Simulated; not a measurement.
**SCF settings study, Ag₃Sb**

The cell (4 atoms) is Ag₃Sb as an experimental structure (space group Pmm2). Source: COD entry 1011092; the sample's temperature and pressure aren't taken into account, and it need not be the stable phase.

```
Sb Ag
1.0
     2.99000    0.00000    0.00000
     0.00000    4.82000    0.00000
     0.00000    0.00000    5.22500
Sb Ag
1 3
Cartesian
  0.0000 0.0000 0.0000
  1.4950 0.0000 2.6125
  0.0000 2.4100 1.8287
  1.4950 2.4100 4.3367
```

Atoms are numbered from 1 in the order listed.

Level of theory: DFT, r2SCAN, PAW, plane waves, scalar-relativistic.

```yaml
plane_wave_cutoff: 500 eV
k_point_mesh: 9×6×5 (Γ-centred)
occupations: Fermi–Dirac smearing, 0.1 eV
spin: off
```

The starting density is a sum of atomic densities corrected by a trained network, so it is already close to self-consistency.

Command:
```sh
dft run input.yaml --threads 2 --pin off --max-ram 5120MiB --backend cpu --events-out ev --progress --plain --runs-dir out
```

Machine: 2 threads of Intel(R) Xeon(R) Platinum 8488C (Sapphire Rapids) (shared host).

Each row changes the named settings. The search for lower states is off throughout, and rows that name a mixer don't switch to direct minimisation unless they say so. “A, then B” is a new run with the settings A changed by B. Counts include iterations that the program adds to test a close or to solve more bands, and some failed runs stop two short of their limit.

| settings | iteration limit | outcome | wall time (s) | result against the default run |
| --- | --- | --- | --- | --- |
| default SCF settings | default | converged in 8 iterations | 18 | reference |
| Anderson, β 0.2, history 12, no preconditioner | 60 | converged in 10 iterations | 19 | the same free energy |
| direct minimisation | 150 | converged in 8 iterations | 64 | the same free energy |
| Broyden, β 0.1, history 4, no preconditioner | 60 | converged in 14 iterations | 28 | the same free energy |
| linear mixing, β 0.4, Kerker | 60 | converged in 28 iterations | 39 | the same free energy |
| 2 bands beyond the filled ones | 60 | converged in 8 iterations | 19 | the same free energy |
| Fermi–Dirac width 0.003 eV, no switch to direct minimisation | 60 | converged in 8 iterations | 14 | free energy shifted by +3.8 meV/atom, zero-width estimate shifted by -0.3 meV/atom, forces change by up to 0.007 eV/Å |
| Gaussian smearing, width 0.15 eV | 60 | converged in 8 iterations | 16 | free energy shifted by +2.6 meV/atom, zero-width estimate shifted by -0.4 meV/atom, forces change by up to 0.003 eV/Å |
| iteration limit 5 | 5 | not converged after 5 iterations | 9 | cut off early |
| iteration limit 5, then iteration limit raised to 200 | 200 | converged in 8 iterations | 17 | the same free energy |
| density-residual threshold 1e-3 eV | default | converged in 6 iterations | 13 | the same free energy, the program's other tests kept it going past the loose threshold |

With the default settings (MSR1 mixing, preconditioner Kerker) the run converges, with no gap on the k-mesh. At the default threshold and band count the same state takes 8 iterations at best (“default SCF settings”) and 28 at worst (“linear mixing, β 0.4, Kerker”). 1 of 11 runs gave no result.
